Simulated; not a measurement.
# MgZrN2: where the heat goes in a short trajectory

Level of theory: DFT PBE, scalar-relativistic, plane waves, PAW. The runs took a 420 eV cutoff, a shifted (0.5, 0.5, 0.5 steps) 2×2×2 mesh and Fermi–Dirac smearing (0.02 eV). The mesh is coarse. No spin polarisation.

16 atoms start on the lattice sites below (V = 182.9 Å³, 1.00 times the source cell's; static pressure 2.41 GPa, largest force component 0.02 eV/Å) with velocities drawn for 200 K; Langevin thermostat aiming at the same temperature, fixed cell, 71 steps of 2 fs.

```xyz
16
Lattice="2.2302 2.2302 4.5976 2.2302 2.2302 -4.5976 -4.4605 4.4605 0.0000" Properties=species:S:1:pos:R:3 pbc="T T T"
Mg    2.2302    2.2302    0.0000
Mg   -2.2302    2.2302    0.0000
Mg   -2.2302    4.4605    2.2988
Mg    0.0000    2.2302   -2.2988
Zr    0.0000    2.2302    2.2988
Zr   -2.2302    4.4605   -2.2988
Zr    0.0000    0.0000    0.0000
Zr    0.0000    4.4605    0.0000
N     0.0000    2.2302    0.0866
N     0.0000    6.6907    0.0866
N     2.2302    2.2302   -2.3854
N     0.0000    4.4605    2.2122
N     2.2302    4.4605   -0.0866
N    -2.2302    4.4605   -0.0866
N     2.2302    2.2302    2.3854
N     0.0000    4.4605   -2.2122
```

```csv
t (fs),T (K),kinetic energy (meV/atom),potential energy over the first frame (meV/atom),P with the kinetic part (GPa)
0.0,188,24.2,0.0,2.64
10.0,117,15.1,10.1,2.74
20.0,64,8.3,18.6,3.18
30.0,72,9.3,18.1,3.37
40.0,91,11.8,15.1,3.25
50.0,115,14.9,12.1,3.21
60.0,109,14.1,11.6,3.23
70.0,109,14.1,11.3,3.13
80.0,117,15.2,13.2,2.98
90.0,148,19.1,9.7,2.88
100.0,158,20.5,11.6,3.06
110.0,75,9.6,23.0,3.45
120.0,109,14.0,19.5,3.54
130.0,172,22.3,14.5,3.39
140.0,138,17.8,17.6,3.13
```

T counts 3N degrees of freedom. Means over every step of the second half, not only the rows shown: T = 131 K, kinetic energy 16.9 meV/atom, potential energy 15.3 meV/atom, P = 3.20 GPa.

Task: Does the potential energy follow equipartition for harmonic vibrations?

Result: In a harmonic crystal each vibration holds as much potential as kinetic energy on average; T is counted on all 3N degrees of freedom here, and the thermostat also drives the centre of mass, which has no potential energy, so the share is (N − 1)/N of the kinetic energy, 15.8 meV/atom. The run has 15.3, a ratio of 0.96. That is near one, as for a crystal vibrating about its sites. So short a run gives a rough mean. T is still well under the temperature that the thermostat aims for.

Task: Split the rise of pressure into the kinetic part and the rest. Can a thermal Grüneisen parameter be estimated?

Result: The program counts the kinetic part as N k_B T/V = 0.16 GPa. The pressure lies 0.79 GPa over the static one in all, so the forces add 0.64 GPa. For a harmonic mode with ω ∝ V^(−γ) and an amplitude that scales with the cell, the forces add (2γ − 2/3)U/V, which needs no equipartition; when U equals the kinetic energy K, this and the kinetic part 2K/(3V) sum to the Mie–Grüneisen γE_th/V. With U = N × 15.3 meV, γ = 1/3 + V ΔP_forces/(2U) = 1.82, for harmonic vibrations a mean over the modes weighted by their potential energy, for uniform scaling of the cell (in a layered or otherwise anisotropic crystal this differs from γ under hydrostatic pressure). Most solids fall between 1 and 3, and tetrahedral, framework and layered ones often lower; anharmonic motion and pressure swings in a cell of 16 atoms make this value uncertain by tenths or more. The mean pressure differs by 0.4 GPa between the two halves of this window, worth 0.9 in γ, so slow motion isn't averaged out and the value is a rough guess.

Cost: 1 run of about 10 core-minutes (earlier runs that led there not counted), on Arm Neoverse N1 (shared hosts).